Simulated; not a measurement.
Input for the program (plane-wave DFT, PAW):

```yaml
crystal:
  lattice:
    - [3.7605048832, 0.0, 0.0]
    - [0.0, 3.7605048832, 0.0]
    - [0.0, 0.0, 5.2842257654]
  atoms:
    - { symbol: Sc, position: [0.5, 0.0, 0.6723662743] }
    - { symbol: Sc, position: [0.0, 0.5, 0.3276337257] }
    - { symbol: O, position: [0.0, 0.0, 0.5] }
    - { symbol: O, position: [0.5, 0.5, 0.5] }
    - { symbol: F, position: [0.5, 0.5, 0.0] }
    - { symbol: F, position: [0.0, 0.0, 0.0] }
basis:
  ecutwfc: 500
kpoints:
  mp_grid: { grid: [6, 6, 6] }
hamiltonian:
  xc: r2scan
scf:
  occupations: { method: gaussian, width: 0.02 }
output:
  forces: true
  stress: true
  eigenvalues: true
```

It can be run as
```bash
dft run input.yaml --threads 1 --pin off --backend cpu --events-out ev --progress --plain --runs-dir out  # memory cap (--max-ram) not shown
```

All numbers below come from DFT r2SCAN, scalar-relativistic, plane waves, PAW.

Abridged output (final results; tables in files aren't shown):

```
SCF 1 converged in 8 iterations: F = -7049.946981 eV  dr2 = 2.66e-8
SCF converged after 8 iterations
Free energy (F): -7049.946981 eV
Harris-Foulkes:  -7049.946981 eV  (|F-HF|=1.70e-8)
Internal energy: -7049.946981 eV  (E = F + TS)
E sigma→0 (E₀):  -7049.946981 eV
Fermi energy:    7.876841 eV
--- Per-component energies (eV) ---
  E_band       = -450.600310
  E_kinetic    = 1291.048992
  E_local      = -3395.573148  (includes V_loc(G=0)·N_el)
  E_nonlocal   = 392.403064
  E_hartree    = 1197.087017
  E_xc         = -510.243284
  E_vxc        = -733.938360  (∫ρ·V_xc dr)
  E_paw        = -2649.692744  (= ΣΔE_a)
  E_vpaw       = -448.779613  (= ΣTr[D̂ρ^β])
  E_aug_tail   = 0.004098  (compensation charges beyond the density's cutoff)
  E_vtau       = 50.061632  (kinetic-family band-sum trace: ∫τ·v_τ [+ j·A + Jᵃ·Aᵃ] dr)
  E_ewald      = -3374.377328
  E_core_change = -0.603649  (= ΣΔE_core)
  E_smearing   =  0.000000  (= −TS)
--- Forces (eV/Å), atoms counted from 1 ---
  atom   1  Sc     0.00000000     0.00000000     2.95605417
  atom   2  Sc     0.00000000     0.00000000    -2.95605417
  atom   3  O      0.00000000     0.00000000     0.00000000
  atom   4  O      0.00000000     0.00000000     0.00000000
  atom   5  F      0.00000000     0.00000000     0.00000000
  atom   6  F      0.00000000     0.00000000     0.00000000
--- Stress (GPa, compression-positive) ---
       -9.908162       0.000000       0.000000
        0.000000      -9.908162       0.000000
        0.000000       0.000000      -9.557926
  P = ⅓ Tr σ = -9.7914 GPa (-97.914 kbar)
--- Band table (eV; the first three rows and the last of 40) ---
  k-point 0: bands = ["-43.9202", "-43.8580", "-21.7418", "-21.5376", "-21.5376", "-21.4455", "-21.3701", "-21.3701", "-15.7565", "-15.0857", "-11.8698", "-11.2884", "1.5936", "2.2754", "2.2754", "2.5860", "3.3528", "3.3528", "4.8408", "4.8408", "4.8561", "5.2001", "5.2001", "5.5498", "10.1543", "11.0250", "11.6470", "11.6716", "12.5082"]
  k-point 1: bands = ["-43.9200", "-43.8582", "-21.7352", "-21.5370", "-21.5370", "-21.4541", "-21.3707", "-21.3707", "-15.7464", "-15.0830", "-11.8853", "-11.2964", "1.7665", "2.2757", "2.2757", "2.7457", "3.3205", "3.3205", "4.5944", "4.8788", "4.8788", "5.2067", "5.2067", "5.3179", "10.1640", "11.0851", "11.6334", "11.6500", "12.5985"]
  k-point 2: bands = ["-43.9196", "-43.8586", "-21.7207", "-21.5358", "-21.5358", "-21.4726", "-21.3719", "-21.3719", "-15.7261", "-15.0775", "-11.9164", "-11.3124", "2.2396", "2.2768", "2.2768", "3.1822", "3.2594", "3.2594", "3.9542", "4.7449", "4.9517", "4.9517", "5.2191", "5.2191", "10.1839", "11.1802", "11.6056", "11.6875", "12.6923"]
  k-point 39: bands = ["-43.8783", "-43.8783", "-21.8375", "-21.8375", "-21.5312", "-21.5312", "-21.4083", "-21.4083", "-15.3723", "-15.3723", "-11.0516", "-11.0516", "1.8365", "1.8365", "2.7399", "2.7399", "3.7869", "3.7869", "4.3555", "4.3555", "4.5429", "4.5429", "5.4710", "5.4710", "10.4065", "10.4065", "11.1684", "11.1684", "11.6880"]
```

Self-consistency was reached.

Run time: the r2SCAN single point behind this (6 atoms in its input) took 14 s of wall time on one thread (processor not recorded). The program was a development build.
